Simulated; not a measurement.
VSe2: the effect of Hubbard term

VSe2:

```
Se V
1.0
     3.35500    0.00000    0.00000
    -1.67750    2.90552    0.00000
     0.00000    0.00000    6.13400
Se V
2 1
Direct
  0.66667 0.33333 0.75000
  0.33333 0.66667 0.25000
  0.00000 0.00000 0.00000
```

Alike in all runs:

| Property | Result |
| --- | --- |
| Program | unnamed code |
| Task | density of states |
| Functional | PBEsol |
| Potentials or basis | all-electron LAPW, scalar-relativistic |
| Cutoff | 270 eV (chosen from the basis error) |
| Basis error allowed | 0.002 eV/atom |
| k mesh | 9 × 9 × 5 |
| Occupations | fermi-dirac, width 0.05 eV |
| Spin | collinear spin, ferromagnetic start |
| Starting moments | [0.0, 0.0, 2.0] μB |

Task: One run gave: pressure -1.6 GPa; moment 0.62 μB; largest force 0.13 eV/Å. Which Hubbard term did it use?
A. V d U = 8 eV
B. none
C. V d U = 6 eV

Result: B.

| Hubbard term | pressure (GPa) | moment (μB) | largest force (eV/Å) |
| --- | --- | --- | --- |
| none | -1.6 | 0.62 | 0.13 |
| V d U = 6 eV | 10.5 | 1.66 | 1.17 |
| V d U = 8 eV | 15.4 | 2.45 | 2.28 |

Caveats: this functional lacks dispersion, which binds the layers, so the pressure and a relaxed spacing across them are unreliable; the density of states is complete only up to the lowest level of the last band computed; the magnetic state may not be the lowest (some runs); U is the effective U less J, on atomic orbitals that reach past the spheres (some runs); forces of over 1 eV/Å show positions far from the minimum, so gaps and moduli don't describe the material at rest (some runs).

Cost: 3 timed runs behind this (inputs of 3 atoms) needed 17 s to 1.9 min of wall time each, on 4 threads of Arm Neoverse V2. Launch command: `dft run input.yaml --threads 4 --pin off --max-ram 12288MiB --backend cpu --events-out ev --progress --plain --runs-dir out`. The hosts were shared, so the times are rough. The program was a development build.
